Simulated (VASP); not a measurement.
# SnS (Fm-3m) in VASP: single point with HSE06

Aim: the single point of SnS with HSE06.

Everything below comes from runs of VASP 6.6.1. Logs are shortened: lines on timing, memory, paths and dates and some standing lists are left out, and cuts for length are marked.

**1. The structure**

It takes space group Fm-3m (No. 225, cubic). Conventional cell: a = 5.800 Å, b = 5.800 Å, c = 5.800 Å, α = 90.00°, β = 90.00°, γ = 90.00°. Sn (site symmetry m-3m) is surrounded by 6 S at 2.90 Å. S (site symmetry m-3m) is surrounded by 6 Sn at 2.90 Å.

Measurements of this composition are mostly on another form, of space group No. 62.

**2. Single point, HSE06, spin-orbit coupling, no magnetisation**

POSCAR

```
SnS
1.0
    0.0000000000      2.9000000000      2.9000000000
    2.9000000000      0.0000000000      2.9000000000
    2.9000000000      2.9000000000      0.0000000000
Sn S
1 1
Direct
    0.5000000000      0.5000000000      0.5000000000
    0.0000000000      0.0000000000      0.0000000000
```

INCAR.step1

```
SYSTEM = SnS
  PREC = Accurate
  ENCUT = 520
  EDIFF = 1E-5
  ISMEAR = 0
  SIGMA = 0.02
  LREAL = .False.
  LASPH = .True.
  NELM = 60
  ALGO = Normal
  ISIF = 2
  LWAVE = .True.
  LCHARG = .False.
  LNONCOLLINEAR = .True.
  MAGMOM = 0 0 0 0 0 0
  LORBIT = 11
  LSORBIT = .True.
  GGA_COMPAT = .False.
  NBANDS = 32
  GGA = PE
  KPAR = 4
```

INCAR.step2

```
SYSTEM = SnS
  PREC = Accurate
  ENCUT = 520
  EDIFF = 1E-6
  ISMEAR = 0
  SIGMA = 0.02
  LREAL = .False.
  LASPH = .True.
  NELM = 60
  ALGO = Normal
  ISIF = 2
  LWAVE = .False.
  LCHARG = .False.
  LNONCOLLINEAR = .True.
  MAGMOM = 0 0 0 0 0 0
  LORBIT = 11
  LSORBIT = .True.
  GGA_COMPAT = .False.
  GGA = PE
  LHFCALC = .True.
  HFSCREEN = 0.2
  PRECFOCK = Fast
  NBANDS = 32
  ISTART = 1
  KPAR = 4
```

KPOINTS

```
Automatic mesh
0
Gamma
  6 6 6
  0 0 0
```

Potentials or basis: VASP PAW PBE potentials, release 64 (Sn_d, S).

Command:

```console
> cat potpaw_PBE.64/Sn_d/POTCAR potpaw_PBE.64/S/POTCAR > POTCAR
> cp INCAR.step1 INCAR
> mpirun -np 4 vasp_ncl > vasp.out
> cp INCAR.step2 INCAR
> mpirun -np 4 vasp_ncl > vasp.out
```

OUTCAR:

```text
SYSTEM = SnS
   PREC = Accurate
   ENCUT = 520
   EDIFF = 1E-6
   ISMEAR = 0
   LREAL = .False.
   LASPH = .True.
   NELM = 60
   ISIF = 2
   LNONCOLLINEAR = .True.
   LORBIT = 11
   LSORBIT = .True.
   GGA = PE
   LHFCALC = .True.
   HFSCREEN = 0.2
   PRECFOCK = Fast
   ISTART = 1

 ion  position               nearest neighbor table
   1  0.500  0.500  0.500-   2 2.90   2 2.90   2 2.90   2 2.90   2 2.90   2 2.90
   2  0.000  0.000  0.000-   1 2.90   1 2.90   1 2.90   1 2.90   1 2.90   1 2.90

  LATTYP: Found a face centered cubic cell.
 ALAT       =     5.8000000000

  Lattice vectors:

 A1 = (   0.0000000000,   2.9000000000,   2.9000000000)
 A2 = (   2.9000000000,   0.0000000000,   2.9000000000)
 A3 = (   2.9000000000,   2.9000000000,   0.0000000000)

Analysis of symmetry for initial positions (statically):
=====================================================================
 Subroutine PRICEL returns:
 Original cell was already a primitive cell.

 Routine SETGRP: Setting up the symmetry group for a
 face centered cubic supercell.

 Subroutine GETGRP returns: Found 48 space group operations
 (whereof 48 operations were pure point group operations)
 out of a pool of 48 trial point group operations.

The static configuration has the point symmetry O_h .

Analysis of symmetry for dynamics (positions and initial velocities):
=====================================================================
 Subroutine PRICEL returns:
 Original cell was already a primitive cell.

 Routine SETGRP: Setting up the symmetry group for a
 face centered cubic supercell.

 Subroutine GETGRP returns: Found 48 space group operations
 (whereof 48 operations were pure point group operations)
 out of a pool of 48 trial point group operations.

The dynamic configuration has the point symmetry O_h .

Analysis of structural, dynamic, and magnetic symmetry:
=====================================================================
 Subroutine PRICEL returns:
 Original cell was already a primitive cell.

 Routine SETGRP: Setting up the symmetry group for a
 face centered cubic supercell.

 Subroutine GETGRP returns: Found 48 space group operations
 (whereof 48 operations were pure point group operations)
 out of a pool of 48 trial point group operations.

The overall configuration has the point symmetry O_h .

 Subroutine INISYM returns: Found 48 space group operations
 (whereof 48 operations are pure point group operations),
 and found     1 'primitive' translations

[... 719 lines left out ...]
  external PRESSURE =      -3.6956430 kB  Pullay stress =       0.0000000 kB

 VOLUME and BASIS-vectors are now :
 -----------------------------------------------------------------------------
  energy-cutoff  :      520.00
  volume of cell :       48.78
      direct lattice vectors                 reciprocal lattice vectors
     0.000000000  2.900000000  2.900000000    -0.172413793  0.172413793  0.172413793
     2.900000000  0.000000000  2.900000000     0.172413793 -0.172413793  0.172413793
     2.900000000  2.900000000  0.000000000     0.172413793  0.172413793 -0.172413793

 POSITION                                       TOTAL-FORCE (eV/Angst)
 -----------------------------------------------------------------------------------
      2.90000      2.90000      2.90000         0.000000      0.000000      0.000000
      0.00000      0.00000      0.00000        -0.000000     -0.000000     -0.000000
 -----------------------------------------------------------------------------------
    total drift:                               -0.000000     -0.000000     -0.000000

  FREE ENERGIE OF THE ION-ELECTRON SYSTEM (eV)
  ---------------------------------------------------
  free  energy   TOTEN  =       -10.4978102276 eV

  energy  without entropy=      -10.4978102276  energy(sigma->0) =      -10.49781023

 Spin-Orbit-Coupling matrix elements

 Ion:    1  E_soc:     -0.0733679
 l=   1
     0.0000000    -0.0064596    -0.0064596
    -0.0064596     0.0000000    -0.0064596
    -0.0064596    -0.0064596     0.0000000
 l=   2
     0.0000000    -0.0011615     0.0000000    -0.0011615    -0.0046069
    -0.0011615     0.0000000    -0.0034552    -0.0011615    -0.0011517
     0.0000000    -0.0034552     0.0000000    -0.0034552     0.0000000
    -0.0011615    -0.0011615    -0.0034552     0.0000000    -0.0011517
    -0.0046069    -0.0011517     0.0000000    -0.0011517     0.0000000
 l=   3
     0.0000000     0.0000000     0.0000000     0.0000000     0.0000000     0.0000000     0.0000000
     0.0000000     0.0000000     0.0000000     0.0000000     0.0000000     0.0000000     0.0000000
     0.0000000     0.0000000     0.0000000     0.0000000     0.0000000     0.0000000     0.0000000
     0.0000000     0.0000000     0.0000000     0.0000000     0.0000000     0.0000000     0.0000000
     0.0000000     0.0000000     0.0000000     0.0000000     0.0000000     0.0000000     0.0000000
     0.0000000     0.0000000     0.0000000     0.0000000     0.0000000     0.0000000     0.0000000
     0.0000000     0.0000000     0.0000000     0.0000000     0.0000000     0.0000000     0.0000000

 Ion:    2  E_soc:     -0.0024043
 l=   1
     0.0000000    -0.0004007    -0.0004007
    -0.0004007     0.0000000    -0.0004007
    -0.0004007    -0.0004007     0.0000000
 l=   2
     0.0000000     0.0000000     0.0000000     0.0000000     0.0000000
     0.0000000     0.0000000     0.0000000     0.0000000     0.0000000
     0.0000000     0.0000000     0.0000000     0.0000000     0.0000000
     0.0000000     0.0000000     0.0000000     0.0000000     0.0000000
     0.0000000     0.0000000     0.0000000     0.0000000     0.0000000
 l=   3
     0.0000000     0.0000000     0.0000000     0.0000000     0.0000000     0.0000000     0.0000000
     0.0000000     0.0000000     0.0000000     0.0000000     0.0000000     0.0000000     0.0000000
     0.0000000     0.0000000     0.0000000     0.0000000     0.0000000     0.0000000     0.0000000
     0.0000000     0.0000000     0.0000000     0.0000000     0.0000000     0.0000000     0.0000000
     0.0000000     0.0000000     0.0000000     0.0000000     0.0000000     0.0000000     0.0000000
     0.0000000     0.0000000     0.0000000     0.0000000     0.0000000     0.0000000     0.0000000
     0.0000000     0.0000000     0.0000000     0.0000000     0.0000000     0.0000000     0.0000000

 total charge

# of ion       s       p       d       tot
------------------------------------------
    1        1.445   0.613  10.002  12.060
    2        1.357   2.320   0.000   3.677
--------------------------------------------------
tot          2.802   2.933  10.002  15.737

 magnetization (x)

# of ion       s       p       d       tot
------------------------------------------
    1        0.000   0.000  -0.000  -0.000
    2        0.000   0.000   0.000   0.000
--------------------------------------------------
tot          0.000   0.000  -0.000   0.000

 magnetization (y)

# of ion       s       p       d       tot
------------------------------------------
    1        0.000   0.000   0.000   0.000
    2       -0.000   0.000   0.000  -0.000
--------------------------------------------------
tot          0.000   0.000   0.000   0.000

 magnetization (z)

# of ion       s       p       d       tot
------------------------------------------
    1        0.000  -0.000  -0.000  -0.000
    2        0.000   0.000   0.000   0.000
--------------------------------------------------
tot          0.000  -0.000  -0.000  -0.000
```

OUTCAR.step1:

```text
SYSTEM = SnS
   PREC = Accurate
   ENCUT = 520
   EDIFF = 1E-5
   ISMEAR = 0
   LREAL = .False.
   LASPH = .True.
   NELM = 60
   ISIF = 2
   LNONCOLLINEAR = .True.
   LORBIT = 11
   LSORBIT = .True.
   GGA = PE

[... 855 lines left out ...]

 magnetization (y)

# of ion       s       p       d       tot
------------------------------------------
    1       -0.000   0.000   0.000  -0.000
    2        0.000   0.000   0.000   0.000
--------------------------------------------------
tot         -0.000   0.000   0.000  -0.000

 magnetization (z)

# of ion       s       p       d       tot
------------------------------------------
    1        0.000  -0.000   0.000   0.000
    2        0.000   0.000   0.000   0.000
--------------------------------------------------
tot          0.000   0.000   0.000   0.000
```

OSZICAR.step1:

```text
N       E                     dE             d eps       ncg     rms          rms(c)
DAV:   1     0.186876597369E+03    0.18688E+03   -0.94144E+03  1096   0.164E+03
DAV:   2     0.182338897967E+02   -0.16864E+03   -0.16120E+03  1040   0.478E+02
DAV:   3    -0.781432567019E+01   -0.26048E+02   -0.25375E+02  1232   0.144E+02
DAV:   4    -0.911162733715E+01   -0.12973E+01   -0.12943E+01  1208   0.341E+01
DAV:   5    -0.914949301408E+01   -0.37866E-01   -0.37862E-01  1456   0.612E+00    0.601E+00
DAV:   6    -0.882837575429E+01    0.32112E+00   -0.74160E-01  1408   0.568E+00    0.390E+00
DAV:   7    -0.883290300137E+01   -0.45272E-02   -0.12731E-01  1296   0.179E+00    0.204E+00
DAV:   8    -0.883469910229E+01   -0.17961E-02   -0.13386E-02  1272   0.102E+00    0.397E-01
DAV:   9    -0.883429011800E+01    0.40898E-03   -0.13547E-03  1344   0.312E-01    0.151E-01
DAV:  10    -0.883434277921E+01   -0.52661E-04   -0.63578E-04  1368   0.157E-01    0.534E-02
DAV:  11    -0.883441660899E+01   -0.73830E-04   -0.14624E-04  1232   0.906E-02    0.266E-02
DAV:  12    -0.883441697609E+01   -0.36710E-06   -0.85744E-06   896   0.233E-02
   1 F= -.88344170E+01 E0= -.88344170E+01  d E =-.529307E-41  mag=     0.0000    -0.0000    -0.0000
```

Run time: 24 min. Hardware: 4 MPI ranks of Intel Xeon 6975P-C (Granite Rapids), shared host; peak memory 0.43 GiB.

Results:

```yaml
Free_energy: -10.4978 eV
Pressure: -0.4 GPa
Valence_electrons_inside_the_program's_atomic_spheres: Sn 12.06; S 3.68
```

Caveat: the PAW data sets were made with another functional, which shifts forces and pressure a little.
